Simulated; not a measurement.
**BiF3 with Al replacing Bi: gradients before and after relaxing the atoms**

Start: a supercell of BiF3 (space group Pnma) built from a COD entry, with all atoms left at the host's positions.

```cif
data_AlBi7F24
_symmetry_space_group_name_H-M 'Cm'
_symmetry_Int_Tables_number 8
_cell_length_a 9.6828
_cell_length_b 14.0306
_cell_length_c 8.1542
_cell_angle_alpha 90.000
_cell_angle_beta 126.422
_cell_angle_gamma 90.000
loop_
_atom_site_label
_atom_site_type_symbol
_atom_site_symmetry_multiplicity
_atom_site_Wyckoff_symbol
_atom_site_fract_x
_atom_site_fract_y
_atom_site_fract_z
Al Al 2 a 0.4651 0.5000 0.6453
Bi2 Bi 2 a 0.9651 0.5000 0.6453
Bi3 Bi 4 b 0.3198 0.2500 0.8547
Bi5 Bi 2 a 0.4302 0.5000 0.1453
Bi6 Bi 2 a 0.9302 0.5000 0.1453
Bi7 Bi 4 b 0.2849 0.2500 0.3547
F9 F 4 b 0.7188 0.4039 0.8348
F10 F 4 b 0.2188 0.4039 0.8348
F11 F 4 b 0.3840 0.3461 0.6652
F12 F 4 b 0.8840 0.3461 0.6652
F13 F 4 b 0.3660 0.5961 0.3348
F14 F 4 b 0.8660 0.5961 0.3348
F15 F 4 b 0.0312 0.1539 0.1652
F16 F 4 b 0.0312 0.6539 0.1652
F25 F 2 a 0.1705 0.0000 0.4639
F26 F 2 a 0.1705 0.5000 0.4639
F27 F 4 b 0.2066 0.7500 0.0361
F29 F 2 a 0.0434 0.5000 0.9639
F30 F 2 a 0.0434 0.0000 0.9639
F31 F 4 b 0.0795 0.2500 0.5361
```

One atom of each set is listed; the run and its k-mesh use a cell of 32 atoms with edges of 8.52, 8.15, 9.61 Å.

Computed with an electronic-structure code: DFT, PBE, plane waves and PAW, scalar-relativistic, 420 eV cutoff, Γ-centred 3×3×3 k-points, Fermi–Dirac smearing 0.01 eV.

The largest force at the start is 2.2 eV/Å. Relaxing the ions at fixed cell moves them by 0.844 Å at most (atom 30, F) and 0.258 Å rms.

```json
{"site": "Al", "moved (Å)": "0.646", "first shell before": "8 F at 2.23–2.50 Å", "first shell after": "6 F at 1.72–2.20 Å", "V_zz before (10²¹ V/m²)": "0.87", "η before": "0.36"}
{"site": "Bi3", "moved (Å)": "0.099", "first shell before": "8 F at 2.23–2.50 Å", "first shell after": "8 F at 2.28–2.51 Å", "V_zz before (10²¹ V/m²)": "9.21", "η before": "0.75"}
{"site": "Bi5", "moved (Å)": "0.232", "first shell before": "8 F at 2.23–2.50 Å", "first shell after": "7 F at 2.21–2.48 Å", "V_zz before (10²¹ V/m²)": "9.75", "η before": "0.66"}
{"site": "Bi6", "moved (Å)": "0.346", "first shell before": "8 F at 2.23–2.50 Å", "first shell after": "8 F at 2.24–2.56 Å", "V_zz before (10²¹ V/m²)": "8.77", "η before": "0.54"}
{"site": "Bi7", "moved (Å)": "0.142", "first shell before": "8 F at 2.23–2.50 Å", "first shell after": "8 F at 2.28–2.52 Å", "V_zz before (10²¹ V/m²)": "9.41", "η before": "0.78"}
{"site": "F9", "moved (Å)": "0.206", "first shell before": "2 Bi at 2.34–2.50 Å, 1 Al at 2.39 Å", "first shell after": "2 Bi at 2.24–2.28 Å, angle 117°", "V_zz before (10²¹ V/m²)": "9.39", "η before": "0.96"}
{"site": "F11", "moved (Å)": "0.171", "first shell before": "1 Al at 2.34 Å, 2 Bi at 2.39–2.50 Å", "first shell after": "1 Al at 2.20 Å, 2 Bi at 2.37–2.44 Å", "V_zz before (10²¹ V/m²)": "9.63", "η before": "0.86"}
{"site": "F13", "moved (Å)": "0.488", "first shell before": "2 Bi at 2.34–2.39 Å, 1 Al at 2.50 Å", "first shell after": "1 Al at 1.90 Å, 2 Bi at 2.41–2.52 Å", "V_zz before (10²¹ V/m²)": "-9.12", "η before": "0.29"}
{"site": "F14", "moved (Å)": "0.028", "first shell before": "3 Bi at 2.34–2.50 Å", "first shell after": "3 Bi at 2.35–2.56 Å", "V_zz before (10²¹ V/m²)": "-7.10", "η before": "0.79"}
{"site": "F15", "moved (Å)": "0.128", "first shell before": "3 Bi at 2.34–2.50 Å", "first shell after": "3 Bi at 2.30–2.51 Å", "V_zz before (10²¹ V/m²)": "-7.12", "η before": "0.77"}
{"site": "F25", "moved (Å)": "0.108", "first shell before": "2 Bi at 2.23–2.31 Å, angle 142°", "first shell after": "2 Bi at 2.21–2.29 Å, angle 149°", "V_zz before (10²¹ V/m²)": "9.69", "η before": "0.69"}
{"site": "F26", "moved (Å)": "0.065", "first shell before": "1 Bi at 2.23 Å, 1 Al at 2.31 Å, angle 142°", "first shell after": "1 Al at 1.73 Å", "V_zz before (10²¹ V/m²)": "12.43", "η before": "0.58"}
{"site": "F29", "moved (Å)": "0.136", "first shell before": "2 Bi at 2.23–2.31 Å, angle 142°", "first shell after": "2 Bi at 2.25–2.43 Å, angle 129°; also 1 Bi at 2.86 Å", "V_zz before (10²¹ V/m²)": "9.86", "η before": "0.61"}
{"site": "F30", "moved (Å)": "0.844", "first shell before": "1 Al at 2.23 Å, 1 Bi at 2.31 Å, angle 142°", "first shell after": "1 Al at 1.72 Å", "V_zz before (10²¹ V/m²)": "13.53", "η before": "0.47"}
```

Problem. How do the gradients change?

Solution. 

```csv
site,V_zz after,η after,change of V_zz
Al,-3.59,0.54,–
Bi3,12.78,0.80,+3.57
Bi5,28.0,0.42,+18.24
Bi6,19.00,0.64,+10.23
Bi7,18.32,0.53,+8.91
F9,7.85,0.72,–
F11,-6.77,0.43,–
F13,7.48,0.94,–
F14,-7.21,0.34,-0.11
F15,6.93,0.74,–
F25,12.21,0.25,+2.52
F26,8.01,0.87,-4.42
F29,-8.57,0.87,–
F30,10.20,0.51,-3.33
```

The largest change of V_zz along a kept axis is on Bi5, from 9.75 to 28.0. In per cent, |V_zz| changes by +39 to +187 on Bi, -36 to +26 on F (all sites that start above 0.5, bar those whose gradient vanishes or changes sign or whose main axis turns by over 40°). Where |V_zz| stays above 0.1 and the axes keep their order, η moves most on F14, from 0.79 to 0.34. On Bi3 V_xx and V_yy change places (or their axes turn by over 50°), so the two values of η hide a larger change. On F29, F11, F9, F13, F15, Al the largest principal value lies along another axis in the second run, so the two V_zz can't be compared directly. The table leaves out 6 of the 20 sites, with |V_zz| up to 18.36; their tensors move by 10.70 at most along any direction. The statements above cover all sites. The host's own positions weren't relaxed first, so part of the change far from the defect can be the host's relaxation.

The defect repeats with the cell of 32 atoms, so it feels its images: sites between two images don't show the values beside a lone defect, and zeros or small values of η there can come from the images' arrangement. Bi and F carry a gradient in the pure host already, so the values there aren't the defect's effect alone. Spin–orbit coupling is left out, which by the program's warning shifts gradients at and beside heavy atoms such as Bi by some per cent, and by up to a factor of two.
Before: The neighbours have not yet relaxed around the defect (largest force 2.2 eV/Å), so a real crystal will differ.
After: The relaxation keeps the site symmetry m of the start, so the impurity can move only within its mirror plane; a start off the site could end lower.

Of two timed runs behind this (inputs of 32 atoms), the shorter took 2.5 min of wall time and the longer 18 min, on one thread of Arm Neoverse V1. Launch command: `dft run input.yaml --threads 1 --pin off --max-ram 3072MiB --backend cpu --events-out ev --progress --plain --runs-dir out`. The machines were shared, and the program was a development build.
